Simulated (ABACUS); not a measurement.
# SiTe2: equation of state with PBE

SiTe2:

```
Te Si
1.0
     3.80047    0.00000    0.00000
    -1.90024    3.29130    0.00000
     0.00000    0.00000    7.07909
Te Si
2 1
Direct
  0.66667 0.33333 0.22659
  0.33333 0.66667 0.77341
  0.00000 0.00000 0.00000
```

The cell comes from a database or a generator and needn't be the stable form of this composition.

| Property | Result |
| --- | --- |
| Program | ABACUS 3.10.1 |
| Task | equation of state |
| Functional | PBE |
| Potentials or basis | PseudoDojo NC SR 0.4.1 PBE standard |
| Cutoff | 1361 eV |
| Density cutoff | 5442 eV |
| Basis | TZDP LCAO (the cutoffs set its grid) |
| k mesh | 8 × 8 × 4 |
| Occupations | fermi-dirac, width 0.05 eV |
| Spin | no spin polarisation |

| Item | Value |
| --- | --- |
| Equilibrium volume | 30.13 Å³/atom |
| Bulk modulus at fixed shape and positions | 52 GPa |
| Pressure derivative of the bulk modulus | 4.6 |

Energy against volume, from the lowest point:
```
volume (Å³/atom)  energy (meV/atom)
          27.745              35.39
          28.336              19.27
          28.926               8.30
          29.516               2.10
          30.107               0.00
          30.697               1.70
          31.287               6.72
```

All runs of the series together: 94 s on 4 threads of AMD EPYC 7B13 (Zen 3) (shared host).

Caveat: the atomic orbitals were generated for these runs and aren't a published set; the cell was scaled at fixed shape and fractional positions, which overstates the stiffness of a crystal with free parameters, most of all of layers and chains; this functional lacks dispersion, which binds the layers, so the pressure and a relaxed spacing across them are unreliable; the basis of atomic orbitals isn't converged, which shifts pressures, moduli and gaps. Spin-orbit coupling is left out, which matters for the levels of Te.
